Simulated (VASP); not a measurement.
# LiBr (P1) in VASP: convergence with ENCUT

Aim: find how far ENCUT must go before the results for LiBr settle, at PBEsol. This setting moves, with any that are tied to it; all else stays.

Program: VASP 6.6.1. These are calculated values, not measurements. Logs are shortened: lines on timing, memory, paths and dates and some standing lists are left out, and cuts for length are marked.

### Step 1. The cell of the first run

The typed cell holds 2 atoms: a = 3.890 Å, b = 3.890 Å, c = 3.890 Å, α = 60.00°, β = 60.00°, γ = 60.00°.

The cell isn't the ideal one: atoms moved at random, drawn with an rms of 0.02 Å.

### Step 2. With ENCUT 200 eV

The input, INCAR:

```
SYSTEM = LiBr
PREC     = Accurate       ! precision mode
ENCUT    = 200            ! plane-wave cutoff, eV
EDIFF    = 1E-6           ! SCF threshold, eV
ISMEAR   = 0              ! smearing method
SIGMA    = 0.02           ! smearing width, eV
LREAL    = .False.        ! projectors in reciprocal space
LASPH    = .True.         ! aspherical terms in the spheres
NELM     = 100            ! most SCF steps
ALGO     = Fast           ! electronic algorithm
ISIF     = 2              ! what is computed and relaxed
LWAVE    = .False.        ! write WAVECAR
LCHARG   = .False.        ! write CHGCAR
GGA      = PS             ! functional
```

The input, KPOINTS:

```
regular mesh
0
Gamma
  6 6 6
  0 0 0
```

The input, POSCAR:

```
LiBr
1.0
    0.0000000000      2.7506500000      2.7506500000
    2.7506500000      0.0000000000      2.7506500000
    2.7506500000      2.7506500000      0.0000000000
Br Li
1 1
Direct
    0.5053660000      0.4960000000      0.4949620000
    0.0056760000      0.0018350000     -0.0022980000
```

Potentials or basis: VASP PAW PBE potentials, release 64 (Br_GW, Li_sv_GW).

The run is started by

```console
$ cat potpaw_PBE.64/Br_GW/POTCAR potpaw_PBE.64/Li_sv_GW/POTCAR > POTCAR
$ mpirun -np 1 vasp_std > vasp.out
```

OUTCAR:

```text
SYSTEM = LiBr
   PREC = Accurate
   ENCUT = 200
   EDIFF = 1E-6
   ISMEAR = 0
   LREAL = .False.
   LASPH = .True.
   NELM = 100
   ISIF = 2
   GGA = PS

 Found    112 irreducible k-points:

 Following reciprocal coordinates:
            Coordinates               Weight
  0.000000  0.000000  0.000000      1.000000
  0.166667  0.000000  0.000000      2.000000
  0.000000  0.166667  0.000000      2.000000
  0.000000  0.000000  0.166667      2.000000
  0.166667  0.166667  0.166667      2.000000
  0.333333  0.000000  0.000000      2.000000
   k-points           NKPTS =    112   k-points in BZ     NKDIM =    112   number of bands    NBANDS=      9
   number of dos      NEDOS =    301   number of ions     NIONS =      2
   total plane-waves  NPLWV =   5832
   dimension x,y,z NGX =    18 NGY =   18 NGZ =   18
   dimension x,y,z NGXF=    36 NGYF=   36 NGZF=   36
   ions per type =               1   1
   NGX,Y,Z   is equivalent  to a cutoff of   7.69,  7.69,  7.69 a.u.
   NGXF,Y,Z  is equivalent  to a cutoff of  15.39, 15.39, 15.39 a.u.
 SYSTEM =  LiBr
   PREC   = accura    normal or accurate (medium, high low for compatibility)
   ISTART =      0    job   : 0-new  1-cont  2-samecut
   ICHARG =      2    charge: 1-file 2-atom 10-const
   ISPIN  =      1    spin polarized calculation?
   LNONCOLLINEAR =      F non collinear calculations
   LSORBIT =      F    spin-orbit coupling
   LASPH  =      T    aspherical Exc in radial PAW
   ENCUT  =  200.0 eV  14.70 Ry    3.83 a.u.   4.49  4.49  4.49*2*pi/ulx,y,z
   NELM   =    100;   NELMIN=  2; NELMDL= -5     # of ELM steps
   EDIFF  = 0.1E-05   stopping-criterion for ELM
   LREAL  =      F    real-space projection
   EDIFFG = 0.1E-04   stopping-criterion for IOM
   NSW    =      0    number of steps for IOM
   IBRION =     -1    ionic relax: 0-MD 1-quasi-New 2-CG
   NFREE  =      0    steps in history (QN), initial steepest desc. (CG)
   ISIF   =      2    stress and relaxation
   ISYM   =      2    0-nonsym 1-usesym 2-fastsym
   POTIM  = 0.5000    time-step for ionic-motion
   TEBEG  =    0.0;   TEEND  =   0.0 temperature during run
   PSTRESS=    0.0 pullay stress
   NELECT =      10.0000    total number of electrons
   NUPDOWN=      -1.0000    fix difference up-down
   EMIN   =  10.00;   EMAX   =-10.00  energy-range for DOS
   EFERMI =   0.00;   METHOD = LEGACY
   ISMEAR =     0;   SIGMA  =   0.02  broadening in eV -4-tet -1-fermi 0-gaus
   EFERMI_NEDOS =   21; number of points for ismear=-14 and -15
   IALGO  =     68    algorithm
   IMIX   =      4    mixing-type and parameters
     AMIX     =   0.40;   BMIX     =  1.00
     AMIX_MAG =   1.60;   BMIX_MAG =  1.00
  volume/ion in A,a.u.               =      20.81       140.44
  Fermi-wavevector in a.u.,A,eV,Ry     =   1.017723  1.923217 14.092366  1.035760
  Thomas-Fermi vector in A             =   2.151140
   LORBIT       =      0    0 simple, 1 ext, 2 COOP (PROOUT), +10 PAW based schemes
   GGA     = PS    functional components
   LHFCALC =     F    Hartree Fock is set to
   AEXX    =    0.0000 exact exchange contribution
   IVDW    =     0    specifies the selected vdW correction
   LEPSILON=     F    determine dielectric tensor
   LRPA    =     F    only Hartree local field effects (RPA)
 non-spin polarized calculation
 RMM-DIIS sequential band-by-band and
 Gauss-broadening in eV      SIGMA  =   0.02
  energy-cutoff  :      200.00
  volume of cell :       41.62
 maximum number of plane-waves:       283
 NGX is ok and might be reduce to    18
   NGX =  9   NGY =  9   NGZ =  9

 number of electron      10.0000015 magnetization

 Free energy of the ion-electron system (eV)
  ---------------------------------------------------
  ext. energy  EPLUGINS =         0.00000000
  ---------------------------------------------------
  free energy    TOTEN  =        -1.80367420 eV

  energy without entropy =       -1.80367420  energy(sigma->0) =       -1.80367420

 E-fermi :   0.1885     XC(G=0):  -8.6045

 val. band max:        0.0624140958   @ k =   0.0000   0.0000   0.0000
 cond. band min:       5.0947172851   @ k =   0.0000   0.0000   0.0000
 fundamental gap:      5.0323031892
 Fermi energy:         0.1884960643

 k-point     1 :       0.0000    0.0000    0.0000
  band No.  band energies     occupation
      1     -44.3334      2.00000
      2     -13.3853      2.00000
      3       0.0612      2.00000
      4       0.0619      2.00000
      5       0.0624      2.00000
      6       5.0947      0.00000
      7      10.4431      0.00000
      8      10.4458      0.00000
      9      10.4497      0.00000

 k-point     2 :       0.1667    0.0000    0.0000
  band No.  band energies     occupation
      1     -43.9576      2.00000
      2     -13.2785      2.00000
      3      -0.8603      2.00000
      4      -0.0072      2.00000
      5      -0.0068      2.00000
      6       5.7953      0.00000
      7       9.5369      0.00000
      8       9.8178      0.00000
      9       9.8203      0.00000

 k-point     3 :       0.0000    0.1667    0.0000
  band No.  band energies     occupation
      1     -43.9576      2.00000
      2     -13.2785      2.00000
      3      -0.8601      2.00000
      4      -0.0077      2.00000
      5      -0.0066      2.00000
      6       5.7957      0.00000
      7       9.5361      0.00000
      8       9.8174      0.00000
      9       9.8190      0.00000

 k-point     4 :       0.0000    0.0000    0.1667
  band No.  band energies     occupation
      1     -43.9576      2.00000
      2     -13.2785      2.00000
      3      -0.8603      2.00000
      4      -0.0074      2.00000
      5      -0.0067      2.00000
      6       5.7954      0.00000
      7       9.5367      0.00000
      8       9.8179      0.00000
      9       9.8199      0.00000

 k-point     5 :       0.1667    0.1667    0.1667
  band No.  band energies     occupation
      1     -43.9576      2.00000
      2     -13.2785      2.00000
      3      -0.8598      2.00000
      4      -0.0077      2.00000
      5      -0.0071      2.00000
      6       5.7964      0.00000
      7       9.5348      0.00000
      8       9.8160      0.00000
      9       9.8179      0.00000

 k-point     6 :       0.3333    0.0000    0.0000
  band No.  band energies     occupation
      1     -43.6833      2.00000
      2     -13.0508      2.00000
      3      -2.2049      2.00000
      4      -0.1385      2.00000
      5      -0.1383      2.00000
      6       5.7286      0.00000
      7       8.4385      0.00000
      8       8.4400      0.00000
      9      10.7294      0.00000

 [... further k-points ...]

------------------------ aborting loop because EDIFF is reached ----------------------------------------

  FORCE on cell =-STRESS in cart. coord.  units (eV):
  Direction    XX          YY          ZZ          XY          YZ          ZX
  --------------------------------------------------------------------------------------
  -------------------------------------------------------------------------------------
  Total      -25.2772273    -25.2811705    -25.2797988     -0.0001690      0.0001777     -0.0003978
  in kB     -972.9802409   -973.1320254   -973.0792246     -0.0065046      0.0068398     -0.0153109
  external PRESSURE =    -973.0638303 kB  Pullay stress =       0.0000000 kB

 VOLUME and BASIS-vectors are now :
 -----------------------------------------------------------------------------
  energy-cutoff  :      200.00
  volume of cell :       41.62
      direct lattice vectors                 reciprocal lattice vectors
     0.000000000  2.750650000  2.750650000    -0.181775217  0.181775217  0.181775217
     2.750650000  0.000000000  2.750650000     0.181775217 -0.181775217  0.181775217
     2.750650000  2.750650000  0.000000000     0.181775217  0.181775217 -0.181775217

 POSITION                                       TOTAL-FORCE (eV/Angst)
 -----------------------------------------------------------------------------------
      2.72579      2.75155      2.75441         0.025422      0.010110      0.020368
      2.74938      2.75994      0.02066        -0.025422     -0.010110     -0.020368
 -----------------------------------------------------------------------------------
    total drift:                                0.001092     -0.002325     -0.004368

  FREE ENERGIE OF THE ION-ELECTRON SYSTEM (eV)
  ---------------------------------------------------
  free  energy   TOTEN  =        -1.8036742024 eV

  energy  without entropy=       -1.8036742024  energy(sigma->0) =       -1.80367420
```

OSZICAR:

```text
N       E                     dE             d eps       ncg     rms          rms(c)
DAV:   1     0.209581630227E+02    0.20958E+02   -0.23041E+03  2057   0.435E+02
DAV:   2    -0.198446691215E+01   -0.22943E+02   -0.22447E+02  2408   0.105E+02
DAV:   3    -0.278762676330E+01   -0.80316E+00   -0.80247E+00  2420   0.197E+01
DAV:   4    -0.279227039520E+01   -0.46436E-02   -0.46434E-02  2565   0.149E+00
DAV:   5    -0.279229327388E+01   -0.22879E-04   -0.22879E-04  2502   0.822E-02    0.104E+01
RMM:   6    -0.201051634574E+01    0.78178E+00   -0.24718E-01  2297   0.377E+00    0.510E+00
RMM:   7    -0.180222174870E+01    0.20829E+00   -0.27326E-01  2378   0.411E+00    0.280E-01
RMM:   8    -0.180334189312E+01   -0.11201E-02   -0.12669E-02  2287   0.108E+00    0.199E-01
RMM:   9    -0.180366301210E+01   -0.32112E-03   -0.10581E-03  2439   0.299E-01    0.787E-02
RMM:  10    -0.180366939193E+01   -0.63798E-05   -0.27176E-04  2537   0.123E-01    0.215E-02
RMM:  11    -0.180367361777E+01   -0.42258E-05   -0.24707E-05  2607   0.425E-02    0.519E-03
RMM:  12    -0.180367420237E+01   -0.58460E-06   -0.49005E-06  2485   0.191E-02
   1 F= -.18036742E+01 E0= -.18036742E+01  d E =-.622739E-21
```

It took 7 s on 1 thread of AMD EPYC 9R45 (Zen 5), shared host; peak memory 0.09 GiB.

Results:

| Property | Result |
| --- | --- |
| Free energy | -1.8037 eV |
| Largest force | 0.034 eV/Å |
| Band gap on the k mesh | 5.03 eV, direct |

### Step 3. With ENCUT 250 eV

Edit INCAR of step 2 so:

```diff
@@ -2,3 +2,3 @@
 PREC     = Accurate       ! precision mode
-ENCUT    = 200            ! plane-wave cutoff, eV
+ENCUT    = 250            ! plane-wave cutoff, eV
 EDIFF    = 1E-6           ! SCF threshold, eV
```

KPOINTS is that of step 2.

POSCAR is that of step 2.

Potentials or basis: VASP PAW PBE potentials, release 64 (Br_GW, Li_sv_GW).

The run is started by

```console
$ cat potpaw_PBE.64/Br_GW/POTCAR potpaw_PBE.64/Li_sv_GW/POTCAR > POTCAR
$ mpirun -np 1 vasp_std > vasp.out
```

Run time: 8.4 s. Hardware: 1 thread of AMD EPYC 9R45 (Zen 5), shared host; peak memory 0.1 GiB.

Results:

- Free energy: -6.0011 eV
- Largest force: 0.020 eV/Å
- Band gap on the k mesh: 4.96 eV, direct

### Step 4. With ENCUT 300 eV

Edit INCAR of step 3 so:

```diff
@@ -2,3 +2,3 @@
 PREC     = Accurate       ! precision mode
-ENCUT    = 250            ! plane-wave cutoff, eV
+ENCUT    = 300            ! plane-wave cutoff, eV
 EDIFF    = 1E-6           ! SCF threshold, eV
```

KPOINTS is that of step 3.

POSCAR is that of step 3.

The run is started by

```console
$ cat potpaw_PBE.64/Br_GW/POTCAR potpaw_PBE.64/Li_sv_GW/POTCAR > POTCAR
$ mpirun -np 1 vasp_std > vasp.out
```

Wall time 11 s (1 thread of AMD EPYC 9R45 (Zen 5), shared host); peak memory 0.12 GiB.

Results:

* Free energy: -7.8348 eV
* Largest force: 0.016 eV/Å
* Band gap on the k mesh: 4.78 eV, direct

### Step 5. With ENCUT 350 eV

Edit INCAR of step 4 so:

```diff
@@ -2,3 +2,3 @@
 PREC     = Accurate       ! precision mode
-ENCUT    = 300            ! plane-wave cutoff, eV
+ENCUT    = 350            ! plane-wave cutoff, eV
 EDIFF    = 1E-6           ! SCF threshold, eV
```

KPOINTS is that of step 4.

POSCAR is that of step 4.

The run is started by

```console
$ cat potpaw_PBE.64/Br_GW/POTCAR potpaw_PBE.64/Li_sv_GW/POTCAR > POTCAR
$ mpirun -np 1 vasp_std > vasp.out
```

It took 12 s on 1 thread of AMD EPYC 9R45 (Zen 5), shared host; peak memory 0.12 GiB.

What came out:

```yaml
Free_energy: -8.4457 eV
Largest_force: 0.015 eV/Å
Band_gap_on_the_k_mesh: 4.78 eV, direct
```

### Step 6. With ENCUT 400 eV

Edit INCAR of step 5 so:

```diff
@@ -2,3 +2,3 @@
 PREC     = Accurate       ! precision mode
-ENCUT    = 350            ! plane-wave cutoff, eV
+ENCUT    = 400            ! plane-wave cutoff, eV
 EDIFF    = 1E-6           ! SCF threshold, eV
```

KPOINTS is that of step 5.

POSCAR is that of step 5.

Potentials or basis: VASP PAW PBE potentials, release 64 (Br_GW, Li_sv_GW).

The run is started by

```console
$ cat potpaw_PBE.64/Br_GW/POTCAR potpaw_PBE.64/Li_sv_GW/POTCAR > POTCAR
$ mpirun -np 1 vasp_std > vasp.out
```

Wall time 19 s (1 thread of AMD EPYC 9R45 (Zen 5), shared host); peak memory 0.14 GiB.

Results:

| Quantity | Value |
| --- | --- |
| Free energy | -8.6275 eV |
| Largest force | 0.016 eV/Å |
| Band gap on the k mesh | 4.76 eV, direct |

### Step 7. With ENCUT 450 eV

Edit INCAR of step 6 so:

```diff
@@ -2,3 +2,3 @@
 PREC     = Accurate       ! precision mode
-ENCUT    = 400            ! plane-wave cutoff, eV
+ENCUT    = 450            ! plane-wave cutoff, eV
 EDIFF    = 1E-6           ! SCF threshold, eV
```

KPOINTS is that of step 6.

POSCAR is that of step 6.

The run is started by

```console
$ cat potpaw_PBE.64/Br_GW/POTCAR potpaw_PBE.64/Li_sv_GW/POTCAR > POTCAR
$ mpirun -np 1 vasp_std > vasp.out
```

It took 19 s on 1 thread of AMD EPYC 9R45 (Zen 5), shared host; peak memory 0.15 GiB.

Results:

```yaml
Free_energy: -8.6729 eV
Largest_force: 0.016 eV/Å
Band_gap_on_the_k_mesh: 4.75 eV, direct
```

### Step 8. With ENCUT 500 eV

Edit INCAR of step 7 so:

```diff
@@ -2,3 +2,3 @@
 PREC     = Accurate       ! precision mode
-ENCUT    = 450            ! plane-wave cutoff, eV
+ENCUT    = 500            ! plane-wave cutoff, eV
 EDIFF    = 1E-6           ! SCF threshold, eV
```

KPOINTS is that of step 7.

POSCAR is that of step 7.

The run is started by

```console
$ cat potpaw_PBE.64/Br_GW/POTCAR potpaw_PBE.64/Li_sv_GW/POTCAR > POTCAR
$ mpirun -np 1 vasp_std > vasp.out
```

Run time: 20 s. Hardware: 1 thread of AMD EPYC 9R45 (Zen 5), shared host; peak memory 0.15 GiB.

What came out:

| Item | Value |
| --- | --- |
| Free energy | -8.6797 eV |
| Largest force | 0.016 eV/Å |
| Band gap on the k mesh | 4.75 eV, direct |

### Step 9. With ENCUT 600 eV

Edit INCAR of step 8 so:

```diff
@@ -2,3 +2,3 @@
 PREC     = Accurate       ! precision mode
-ENCUT    = 500            ! plane-wave cutoff, eV
+ENCUT    = 600            ! plane-wave cutoff, eV
 EDIFF    = 1E-6           ! SCF threshold, eV
```

KPOINTS is that of step 8.

POSCAR is that of step 8.

Potentials or basis: VASP PAW PBE potentials, release 64 (Br_GW, Li_sv_GW).

The run is started by

```console
$ cat potpaw_PBE.64/Br_GW/POTCAR potpaw_PBE.64/Li_sv_GW/POTCAR > POTCAR
$ mpirun -np 1 vasp_std > vasp.out
```

Wall time 26 s (1 thread of AMD EPYC 9R45 (Zen 5), shared host); peak memory 0.19 GiB.

What came out:

```yaml
Free_energy: -8.6801 eV
Pressure: -1.3 GPa
Largest_force: 0.016 eV/Å
Band_gap_on_the_k_mesh: 4.75 eV, direct
```

### Step 10. With ENCUT 800 eV

Edit INCAR of step 9 so:

```diff
@@ -2,3 +2,3 @@
 PREC     = Accurate       ! precision mode
-ENCUT    = 600            ! plane-wave cutoff, eV
+ENCUT    = 800            ! plane-wave cutoff, eV
 EDIFF    = 1E-6           ! SCF threshold, eV
```

KPOINTS is that of step 9.

POSCAR is that of step 9.

The run is started by

```console
$ cat potpaw_PBE.64/Br_GW/POTCAR potpaw_PBE.64/Li_sv_GW/POTCAR > POTCAR
$ mpirun -np 1 vasp_std > vasp.out
```

Wall time 41 s (1 thread of AMD EPYC 9R45 (Zen 5), shared host); peak memory 0.25 GiB.

It converged, with:

```
Free energy            : -8.6802 eV
Pressure               : -1.3 GPa
Largest force          : 0.015 eV/Å
Band gap on the k mesh : 4.75 eV, direct
```

### Step 11. The series at a glance

| ENCUT | energy less the tightest run, at zero smearing (meV/atom) | largest force (eV/Å) | gap on the mesh (eV) | SCF cycles | CPU time (s) | peak memory (GiB) |
| --- | --- | --- | --- | --- | --- | --- |
| 200 eV | 3438.25 | 0.034 | 5.032 | 12 | 6.2 | 0.09 |
| 250 eV | 1339.51 | 0.020 | 4.962 | 12 | 7.6 | 0.1 |
| 300 eV | 422.68 | 0.016 | 4.781 | 11 | 10 | 0.12 |
| 350 eV | 117.24 | 0.015 | 4.776 | 12 | 11 | 0.12 |
| 400 eV | 26.32 | 0.016 | 4.760 | 12 | 18 | 0.14 |
| 450 eV | 3.65 | 0.016 | 4.753 | 12 | 18 | 0.15 |
| 500 eV | 0.24 | 0.016 | 4.750 | 12 | 19 | 0.15 |
| 600 eV | 0.03 | 0.016 | 4.749 | 12 | 25 | 0.19 |
| 800 eV | 0.00 | 0.015 | 4.750 | 12 | 40 | 0.25 |

Against the tightest run, the energy stays within 1 meV/atom from 500 eV on; the largest force stays within 0.005 eV/Å from 250 eV on; the gap on the mesh stays within 0.01 eV from 400 eV on. The tightest run that finished is the yardstick and may itself not be fully converged.

Caveats: the PAW data sets were made with another functional, which shifts forces and pressure a little.
